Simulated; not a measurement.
AgO under strains and displacements

Theory: DFT PBE, scalar-relativistic, plane waves, PAW.

Cutoff 420 eV; k points 16×16×16 on the computed 2-atom cell (Γ-centred); Gaussian smearing, width 0.10 eV; no spin polarisation.

Reference cell:

```
Ag O
1.0
     0.00000    2.40800    2.40800
     2.40800    0.00000    2.40800
     2.40800    2.40800    0.00000
Ag O
1 1
Direct
  0.00000 0.00000 0.00000
  0.75000 0.75000 0.75000
```

Each variant moves atoms of this cell by the vectors given, if any (Å), and then applies a symmetric strain (tensor components, Cartesian axes). The reference cell isn't relaxed at this level. Energies are per atom at zero smearing, counted from the lowest variant. Pressure is positive in compression.

1. strain (xx yy zz yz xz xy, %) 1.17 1.17 1.17 0.00 0.00 0.00
2. strain (xx yy zz yz xz xy, %) -2.09 -2.09 -2.09 0.00 0.00 0.00
3. strain (xx yy zz yz xz xy, %) -1.51 -1.51 -1.51 0.00 0.00 0.00

Order the variants by energy, lowest first.

1 (0.0 meV/atom), 3 (132.2 meV/atom), 2 (173.9 meV/atom).

Order them by pressure, highest first.

2 (30.50 GPa), 3 (26.63 GPa), 1 (12.32 GPa).

Spin polarisation was left out, and a magnetic state may lie lower.

Time and hardware: 3 timed runs behind this (PBE single point; inputs of 2 atoms) needed 4.4 to 6 s of wall time each, on one thread (processor not recorded). The program was a development build.
